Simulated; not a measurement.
**CrB2: stable or not**

It was relaxed at this level from a cell as deposited in COD.

Computed with DFT PBE, scalar-relativistic, plane waves, PAW. Cutoff 420 eV, Γ-centred 18×18×16 mesh (3-atom cell), Gaussian smearing of 0.10 eV, collinear spin.

```yaml
crystal:
  lattice:
    - [2.95854, 0.00000, 0.00000]
    - [-1.47927, 2.56217, 0.00000]
    - [0.00000, 0.00000, 3.02943]
  atoms:
    - { symbol: Cr, position: [0.00000, 0.00000, 0.00000] }
    - { symbol: B, position: [0.33333, 0.66667, 0.50000] }
    - { symbol: B, position: [0.66667, 0.33333, 0.50000] }
```

The zero of energy is the elements' standard structures at the same level; no fitted shifts are applied.

Task: These tests were run: energy against the elements; random kick, then relaxation without symmetry; phonons on a 3×3×2 q mesh; elastic tensor. What do they show?

Result:

| test | result |
| --- | --- |
| energy against the elements | −0.34 eV/atom |
| random kick, then relaxation without symmetry | returns |
| phonons on a 3×3×2 q mesh | no imaginary mode on the mesh |
| elastic tensor | least eigenvalue 161 GPa |

It fails none of these tests. Competing phases weren't compared here.

The magnetic state reached may not be the lowest. The kick test ran on a coarse mesh. The run for the phonons used an 18×18×16 k mesh and Gaussian smearing of 0.20 eV. The run for the elastic tensor used an 18×18×16 k mesh and Gaussian smearing of 0.20 eV. The cell carries site moments Cr 1.0 μB.

Wall time of the runs, where recorded: PBE single point (3 atoms), 2.9 s; PBE cell relaxation (3 atoms), 92 s; PBE elastic-constant run (3 atoms), 11 min; PBE phonon run, 64 min. They ran on one thread of Intel Xeon at 2.7 GHz. The times give a sense of scale, and aren't a controlled comparison. The hosts were shared, so the times are rough. The program was a development build.
